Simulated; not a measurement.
# Pd: the effect of functional

The system is Pd.

```xyz
2
Lattice="2.7650 0.0000 0.0000 -1.3825 2.3945 0.0000 0.0000 0.0000 4.5978" Properties=species:S:1:pos:R:3 pbc="T T T"
Pd    0.0000    1.5964    1.1495
Pd    1.3825    0.7982    3.4484
```

This isn't the form of Pd at room conditions, which is fcc.

The cell isn't the ideal one: volume scaled by 0.98.

Alike in all runs:

| Item | Value |
| --- | --- |
| Program | unnamed code |
| Task | single point |
| Potentials or basis | all-electron LAPW, scalar-relativistic |
| Cutoff | 264 eV (chosen from the basis error) |
| Basis error allowed | 0.001 eV/atom |
| k mesh | 11 × 11 × 6 |
| Occupations | fermi-dirac, width 0.05 eV |
| Spin | no spin polarisation |

```csv
functional,pressure (GPa)
LDA,-12.8
PBEsol,?
r2SCAN,-2.4
```

**Question.** What does the run with functional PBEsol give?

**Answer.** Pressure -7.3 GPa.

Timing: 3 timed runs behind this (inputs of 2 atoms) took 22 to 27 s of wall time each, on one thread of Intel Xeon at 2.7 GHz. The hosts were shared with other jobs. The program was a development build.
